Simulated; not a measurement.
# Pb under changes of volume

One of the cells (31.034 Å³/atom); the others are scaled copies at fixed shape and fractional positions:

```
Pb
1.0
    -1.97966    1.97966    1.97966
     1.97966   -1.97966    1.97966
     1.97966    1.97966   -1.97966
Pb
1
Cartesian
  0.0000 0.0000 0.0000
```

This isn't the form of Pb at room conditions, which is fcc.

```yaml
Program: an electronic-structure code
Functional: r2SCAN
Potentials_or_basis: all-electron LAPW, scalar-relativistic
Cutoff: 163 eV (chosen from the basis error)
Basis_error_allowed: 0.001 eV/atom
k_mesh: 9 × 9 × 9
Occupations: fermi-dirac, width 0.05 eV
Spin: no spin polarisation
```

```csv
volume (Å³/atom),energy over the lowest point (meV/atom),pressure (GPa)
29.172,11.89,2.7
29.792,3.79,1.5
30.413,0.00,0.5
31.034,0.10,-0.4
31.654,?,?
32.275,10.12,-1.9
32.896,19.14,-2.5
```

Task: What does the run at 31.654 Å³/atom give?

Result: Energy over the lowest point 3.63 meV/atom; pressure -1.2 GPa.

Worked out: A Birch-Murnaghan fit of order 3 (a polynomial in V^(-2/3)) to the other rows has its minimum at 30.70 Å³/atom with B0 = V·E''(V) = 46 GPa and B' = 5.5. It gives 3.62 meV/atom at 31.654 Å³/atom, against the run's 3.63, and -dE/dV = -1.3 GPa, against -1.2.

Energies are extrapolated to zero smearing.

Cost: 7 timed runs behind this (r2SCAN single point) took 4.5 to 4.6 s of wall time each (median 4.5 s), on one thread of Arm Neoverse V2. Launch command: `dft run input.yaml --threads 1 --pin off --max-ram 3072MiB --backend cpu --events-out ev --progress --plain --runs-dir out`. The hosts were shared, so the times are rough. The program was a development build.
